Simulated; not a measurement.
# HfS: a line through a two-coordinate scan

One line of a two-coordinate grid on HfS (P-6m2, No. 187; 2 atoms in the cell): lattice constant c is varied, at lattice constant a (and b) = 3.636 Å.

Program: an electronic-structure code. Level of theory: DFT PBE, scalar-relativistic, plane waves, PAW. These are calculated values, not measurements.

18 further runs of the same task are left out: 18 set aside as unsound or not needed.

**1. The system as given**

It takes space group P-6m2 (No. 187, hexagonal). Conventional cell: a = 3.398 Å, b = 3.398 Å, c = 3.452 Å, α = 90.00°, β = 90.00°, γ = 120.00°. Hf (site symmetry -6m2) is surrounded by 6 S at 2.61 Å. S (site symmetry -6m2) is surrounded by 6 Hf at 2.61 Å.

Structure file:

```cif
data_structure
_symmetry_space_group_name_H-M 'P-6m2'
_symmetry_Int_Tables_number 187
_cell_length_a 3.3980
_cell_length_b 3.3980
_cell_length_c 3.4520
_cell_angle_alpha 90.000
_cell_angle_beta 90.000
_cell_angle_gamma 120.000
_cell_volume 34.52
loop_
_atom_site_label
_atom_site_type_symbol
_atom_site_symmetry_multiplicity
_atom_site_Wyckoff_symbol
_atom_site_fract_x
_atom_site_fract_y
_atom_site_fract_z
_atom_site_occupancy
Hf1 Hf 1 a 0.00000 0.00000 0.00000 1
S1 S 1 f 0.66667 0.33333 0.50000 1
```

It goes back to an entry of the Materials Project, which need not be the stable form.

This cell was relaxed beforehand with the same method: volume 17.26 Å³/atom, gap on the mesh none (metal).

**2. The scan**

The energy is mapped over the lattice constants a and c of the conventional cell.

- lattice constant a (and b): 7 values from 3.160 to 3.636 Å
- lattice constant c: 7 values from 3.038 to 3.866 Å

Nothing else is relaxed (symmetry fixes all fractional coordinates). Energies count from the relaxed crystal. Points are written as (first, second).

**3. Point (3.636 Å, 3.038 Å)**

The input, input.yaml:

```yaml
crystal:
  lattice:
    - [3.6359, 0.0, 0.0]
    - [-1.81795, 3.1487817656, 0.0]
    - [0.0, 0.0, 3.0378]
  atoms:
    - { symbol: Hf, position: [0.0, 0.0, 0.0] }
    - { symbol: S, position: [0.6666666667, 0.3333333333, 0.5] }
basis:
  ecutwfc: 420
kpoints:
  mp_grid: { grid: [15, 15, 14] }
hamiltonian:
  xc: pbe
  pseudopotentials: { kind: paw, paw: { folder: soft_1 } }
scf:
  occupations: { method: gaussian, width: 0.15 }
output:
  forces: true
  stress: true
  eigenvalues: true
```

On the command line:

```bash
$ dft run input.yaml --threads 1 --pin off --max-ram 2048MiB --backend cpu --events-out ev --progress --plain --runs-dir out
```

Standard output, cut to the lines that bear on the results:

```text
Warning: RAYON_NUM_THREADS=1 ignored (pool sized by the plan → 1); use --threads N
[...]
Pseudopotentials: kind: paw
Pseudopotential: Hf, paw, valence charge 26, recommended cutoff 420 eV (normal), <dir>
Pseudopotential: S, paw, valence charge 6, recommended cutoff 420 eV (normal), <dir>
Functional definition: PBE
[...]
Crystal: 2 atoms, lattice volume = 34.779 Å³
Basis set: ecut = 420 eV, 647 PW (Γ), exchange–correlation on 50×50×48 points (8 copies of the dense FFT grid, shifted against one another)
Bands: 20, of which v1, the nominal top of the filled ones, is band 16 counted from 1 (15 counted from 0)
Symmetry: 12 space group operations
Space group: P-6m2 (ITA 187), of the structure as read, at distance tolerance 3.3e-5 Å
k-points: 216 of 3150 (time reversal used)
[...]
SCF iter   1: F=—  HF=-16627.053891 eV  |F-HF|=—  |Δ(HF+E_count)|=         —  Δρ=4.77e-2  dr2=9.81e-1  ethr=3.10e-3  ⟨swp⟩=5.7  Hψ=19657  notcnv=0
[...]
SCF iter   8: F=-16626.782724 eV  HF=-16626.782724 eV  |F-HF|=1.08e-9  |Δ(HF+E_count)|=   1.56e-8  Δρ=3.61e-6  dr2=3.34e-9  ethr=3.13e-10  ⟨swp⟩=6.4  Hψ=21323  notcnv=0
[...]
SCF converged after 8 iterations
Free energy (F): -16626.782724 eV
[...]
E sigma→0 (E₀):  -16626.780121 eV
Entropy (-TS):   -0.005206 eV (-2.603 meV/atom)
Fermi energy:    16.878830 eV
[...]
--- Forces (eV/Å), atoms counted from 1 ---
  atom   1  Hf     0.00000000     0.00000000     0.00000000
  atom   2  S     -0.00000000     0.00000000     0.00000000
[...]
--- Stress (GPa, compression-positive) ---
       -7.889243       0.000000      -0.000000
        0.000000      -7.889243      -0.000000
       -0.000000      -0.000000      28.826435
  P = ⅓ Tr σ = 4.3493 GPa (43.493 kbar)
--- Band table (eV; the first three rows and the last of 216) ---
  k-point 0: bands = ["-45.5620", "-14.1996", "-14.1996", "-13.9791", "0.7270", "4.4981", "4.4981", "4.5075", "4.5075", "4.5350", "4.5452", "4.5488", "11.8668", "11.8668", "14.2443", "14.9153", "17.8101", "20.1682", "20.1682", "20.2969"]
[...]
```

Run time: 28 s. Hardware: 1 thread of Arm Neoverse N1, shared host; peak memory 0.42 GiB.

On the map this point reads 237 meV/atom.

**4. A run with other settings**

Edit input.yaml of step 3 so:

```diff
@@ -17,5 +17,6 @@
   occupations: { method: gaussian, width: 0.15 }
+  max_iter: 1
 output:
   forces: true
+  eigenvalues: true
   stress: true
-  eigenvalues: true
```

On the command line:

```bash
$ dft run input.yaml --threads 1 --pin off --max-ram 2048MiB --backend cpu --events-out ev --progress --plain --runs-dir out
```

Standard output:

```text
Warning: RAYON_NUM_THREADS=1 ignored (pool sized by the plan → 1); use --threads N
Engine: dft, aarch64-unknown-linux-gnu
[... 4 set-up lines as earlier in the session ...]
  parameter kappa = 0.804
  parameter beta = 0.06672455060314922
  exchange = pbe_x(kappa = kappa, mu = beta*pi^2/3)
  correlation = pbe_c(beta = beta)
Crystal: 2 atoms, lattice volume = 34.779 Å³
Basis set: ecut = 420 eV, 647 PW (Γ), exchange–correlation on 50×50×48 points (8 copies of the dense FFT grid, shifted against one another)
Bands: 20, of which v1, the nominal top of the filled ones, is band 16 counted from 1 (15 counted from 0)
[... 2 set-up lines as earlier in the session ...]
k-points: 216 of 3150 (time reversal used)
Non-local potential: Hf, projectors of the file, l = 0: 3, l = 1: 2, l = 2: 2, l = 3: 3
Non-local potential: S, projectors of the file, l = 0: 2, l = 1: 2, l = 2: 1
PAW form: soft (Blöchl's): semilocal exchange-correlation on the pseudo side does not see the compensation charge
PAW one-centre angular grid: Hf, 590 points (default); XC on 64 Gauss nodes
PAW one-centre angular grid: S, 110 points (default); XC on 64 Gauss nodes
Initial density: superposition of atomic densities (chi_scale 0.1, normalization cell, long waves kept (reshape's long-wave potential 0.00 eV rms))
Initial wavefunctions: pseudopotential atomic-orbital guess
Functional: x = pbe(κ = 0.804, μ = 0.2195149727645171), c = pbe(β = 0.06672455060314922)
iter 1 solved again at ethr=3.07e-3 eV; its pass at ethr=3.10e-3 eV (dr2=9.81e-1 eV) is discarded
SCF iter   1: F=—  HF=-16627.054226 eV  |F-HF|=—  |Δ(HF+E_count)|=         —  Δρ=4.78e-2  dr2=9.83e-1  ethr=3.07e-3  ⟨swp⟩=4.9  Hψ=51222  notcnv=0
preconditioner: auto → none  [metal: Δε(μ)=0.022 eV  Ē_g=17.646 eV  σ=0.150 eV  W_gap=0.08  n_scr=8 (ndim 8)  ℏωp=34.5 eV  f_vac=0.000  D(μ)=0.52/eV (n_scr^D=0)  sad-step TF]
Error: did not converge after 1 iterations: dr2 = 9.83e-1 (threshold 1.00e-7), under the density mixer `msr1`, which `scf.mixing.algorithm: auto` chose by the deck's other keys (type `scf.mixing.algorithm: msr1` to keep it); raise `scf.max_iter`, which need not help a stalled SCF, or adjust the mixing (`scf.mixing`) or, under a smearing, its width (`scf.occupations.width`, in either direction: another width is another result); this SCF holds its density and magnetisation to the symmetry operations that it keeps, and cannot end on a state that breaks one of them: if the state sought breaks one, re-run with `crystal.symmetry.detect: false`, without `crystal.symmetry.time_reversal: true`, on a non-collinear deck whose state breaks time reversal, with `crystal.symmetry.time_reversal: false` beside it (there exact exchange or a DFT+U term alone can polarise the run; a magnetic state wants starting moments), where the deck allows it (that run may end on another state, and need not converge either); this run sums exchange and correlation on more points than the dense box has (`basis.xc_grid`), where a deck that converges on the dense box may not converge: try another level (where the key is left out runs that use forces, runs that use the stress, dielectric runs by a finite field, finite-displacement phonons, runs of phonons.displacement_patterns under a GGA or a meta-GGA, phonons by method: dfpt, dielectric runs by the response, runs on support functions, runs on PAW files under a meta-GGA or a hybrid on one, runs at kind: all_electron or under a hybrid on a GGA, runs under a text's formulas of a gradient, and runs on PAW files that evaluate rPW86 or Becke's exchange or LYP's correlation can take a finer level, which can go by the root key accuracy; a number is taken as typed), or, where it is served, `1`, the dense box, on which forces and the stress change with where the atoms sit on the grid; a lower level also moves a field's Born charges, by the response (dielectric, § Limitations, in the input reference) or by a finite field; under a meta-GGA, try another mixer (`scf.mixing.algorithm: anderson` or `broyden`); mind that the stability of the state on which such a run converges can go unchecked at the default of `scf.lower_state_search`; see `basis.xc_grid`, Limitations — the other mixer that `auto` picks from is left to try (`scf.mixing.algorithm: broyden`); it can need more iterations, either can converge an SCF that the other leaves open, and the two can end on different states; the input reference at `scf.mixing.algorithm` says more, and from which start to try it
```

Run time: 15 s. Hardware: 1 thread of Arm Neoverse N1, shared host; peak memory 0.39 GiB.

Convergence of the two runs. The quantity is the density residual dr2, in eV.

```
cycle  this run   step 3
    1     0.983    0.981
    2         -    0.235
    3         -  0.00809
    4         -  0.00133
    5         -   3.4e-4
    6         -   2.1e-6
    7         -   1.6e-7
    8         -   3.3e-9
```

**5. What went wrong**

No self-consistency after 1 cycle. The density residual dr2 stood at 0.983 eV (threshold 1.0e-7). Its numbers are not properties of the system.

In the input, scf.max_iter is 1. The cap on SCF cycles is too low for this system: the loop was cut off before the input and output densities agreed.

Remedy: delete scf.max_iter (the default then holds).

**6. Grid point (3.636 Å, 3.176 Å)**

Edit input.yaml of step 3 so:

```diff
@@ -4,3 +4,3 @@
     - [-1.81795, 3.1487817656, 0.0]
-    - [0.0, 0.0, 3.0378]
+    - [0.0, 0.0, 3.1758]
   atoms:
```

On the command line:

```bash
$ dft run input.yaml --threads 1 --pin off --max-ram 2048MiB --backend cpu --events-out ev --progress --plain --runs-dir out
```

Standard output, cut to the lines that bear on the results:

```text
[...]
SCF converged after 8 iterations
Free energy (F): -16626.977378 eV
[...]
E sigma→0 (E₀):  -16626.975506 eV
Entropy (-TS):   -0.003743 eV (-1.871 meV/atom)
Fermi energy:    16.110076 eV
[...]
--- Forces (eV/Å), atoms counted from 1 ---
  atom   1  Hf     0.00000000     0.00000000     0.00000000
  atom   2  S     -0.00000000     0.00000000     0.00000000
[...]
--- Stress (GPa, compression-positive) ---
      -11.569363      -0.000000      -0.000000
        0.000000     -11.569363      -0.000000
       -0.000000      -0.000000      11.506169
  P = ⅓ Tr σ = -3.8775 GPa (-38.775 kbar)
--- Band table (eV; the first three rows and the last of 216) ---
  k-point 0: bands = ["-46.5354", "-15.1211", "-15.1211", "-15.0438", "0.1804", "3.5169", "3.5169", "3.5189", "3.5189", "3.5499", "3.5527", "3.5638", "11.4114", "11.4114", "13.5844", "13.6268", "16.8090", "18.9921", "18.9921", "19.2565"]
[...]
```

Wall time 31 s (1 thread of Arm Neoverse N1, shared host); peak memory 0.42 GiB.

Energy on the map's scale: 140 meV/atom.

**7. Point (3.636 Å, 3.314 Å)**

Edit input.yaml of step 6 so:

```diff
@@ -4,3 +4,3 @@
     - [-1.81795, 3.1487817656, 0.0]
-    - [0.0, 0.0, 3.1758]
+    - [0.0, 0.0, 3.3139]
   atoms:
```

On the command line:

```bash
$ dft run input.yaml --threads 1 --pin off --max-ram 2048MiB --backend cpu --events-out ev --progress --plain --runs-dir out
```

Standard output, cut to the lines that bear on the results:

```text
Warning: RAYON_NUM_THREADS=1 ignored (pool sized by the plan → 1); use --threads N
[...]
[... 4 set-up lines as earlier in the session ...]
[...]
Crystal: 2 atoms, lattice volume = 37.940 Å³
Basis set: ecut = 420 eV, 743 PW (Γ), exchange–correlation on 50×50×48 points (8 copies of the dense FFT grid, shifted against one another)
Bands: 20, of which v1, the nominal top of the filled ones, is band 16 counted from 1 (15 counted from 0)
[... 1 set-up line as earlier in the session ...]
Space group: P-6m2 (ITA 187), of the structure as read, at distance tolerance 3.4e-5 Å
k-points: 216 of 3150 (time reversal used)
[...]
SCF iter   1: F=—  HF=-16627.256353 eV  |F-HF|=—  |Δ(HF+E_count)|=         —  Δρ=4.44e-2  dr2=9.13e-1  ethr=3.10e-3  ⟨swp⟩=5.8  Hψ=19634  notcnv=0
[...]
SCF iter   8: F=-16627.024611 eV  HF=-16627.024611 eV  |F-HF|=3.46e-9  |Δ(HF+E_count)|=   1.06e-8  Δρ=2.57e-6  dr2=3.17e-9  ethr=2.21e-10  ⟨swp⟩=3.0  Hψ=18101  notcnv=0
[...]
SCF converged after 8 iterations
Free energy (F): -16627.024611 eV
[...]
E sigma→0 (E₀):  -16627.023383 eV
Entropy (-TS):   -0.002455 eV (-1.228 meV/atom)
Fermi energy:    15.418174 eV
[...]
--- Forces (eV/Å), atoms counted from 1 ---
  atom   1  Hf    -0.00000000     0.00000000     0.00000000
  atom   2  S     -0.00000000     0.00000000     0.00000000
[...]
--- Stress (GPa, compression-positive) ---
      -14.463982       0.000000       0.000000
       -0.000000     -14.463982       0.000000
        0.000000       0.000000      -1.258824
  P = ⅓ Tr σ = -10.0623 GPa (-100.623 kbar)
--- Band table (eV; the first three rows and the last of 216) ---
  k-point 0: bands = ["-47.4480", "-16.0175", "-15.9876", "-15.9876", "-0.3212", "2.5967", "2.5967", "2.5977", "2.5977", "2.6183", "2.6362", "2.6481", "10.9978", "10.9978", "12.4261", "13.0087", "15.8806", "17.9559", "17.9559", "18.2748"]
[...]
```

Run time: 32 s. Hardware: 1 thread of Arm Neoverse N1, shared host; peak memory 0.43 GiB.

That is 116 meV/atom from the zero.

(Continued in part 2 of 2.)
